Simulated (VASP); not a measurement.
The system is FeBiO3.

```xyz
10
Lattice="2.7938 1.6130 4.6223 -2.7938 1.6130 4.6223 0.0000 -3.2260 4.6223" Properties=species:S:1:pos:R:3 pbc="T T T"
Bi    0.0000    0.0000    6.9335
Bi    0.0000    0.0000    0.0000
Fe    0.0000    0.0000    3.8661
Fe    0.0000    0.0000   10.7996
O     1.2712   -2.0856    7.5672
O    -2.4418   -0.0581    7.5672
O     1.1706    2.1437    7.5672
O    -1.1706   -1.0823    5.2561
O     1.5226   -0.4726    5.2561
O    -0.3520    1.5549    5.2561
```

Base run:

* Program: VASP 6.6.1
* Functional: PBE
* Potentials or basis: VASP PAW PBE potentials, release 64 (Bi_d, Fe, O)
* Cutoff: 520 eV
* k mesh: 5 × 5 × 5
* Occupations: fermi-dirac, width 0.05 eV
* Spin: collinear spin, ferrimagnetic start
* Starting moments: [0.0, 0.0, 3.0, -1.5, 0.0, 0.0, 0.0, 0.0, 0.0, 0.0] μB
* Hubbard terms: Fe d U = 6 eV

Its results: band gap on the k mesh 2.80 eV, indirect (least direct gap 2.93 eV); pressure 2.5 GPa; net moment 0.00 μB per cell; site moments Bi -0.00, +0.00; Fe +4.34, -4.34; O +0.04, -0.04 μB; largest force 0.409 eV/Å.

Question: The run is repeated on the same cell with these changes: spin from collinear spin, ferrimagnetic start to collinear spin, ferromagnetic start; moments at the start from [0.0, 0.0, 3.0, -1.5, 0.0, 0.0, 0.0, 0.0 to [0.0, 0.0, 3.0, 3.0, 0.0, 0.0, 0.0, 0.0,. What comes out?

Answer: Band gap on the k mesh 2.19 eV, indirect (least direct gap 2.33 eV); pressure 3.3 GPa; net moment 10.00 μB per cell; site moments Bi +0.01; Fe +4.47; O +0.16 μB; largest force 0.412 eV/Å.

Caveats: spin-orbit coupling is left out, which as a rule narrows the gap of such compounds by several tenths of an eV; an odd mesh through Γ misses points on the zone boundary, where band edges often lie.

Cost: of two timed runs behind this (PBE+U single point; inputs of 10 atoms), the shorter took 3.2 min of wall time and the longer 4 min, on one MPI rank of Intel Xeon 6975P-C (Granite Rapids). Launch command: `mpirun -np 1 vasp_std > vasp.out`. The hosts were shared with other jobs.
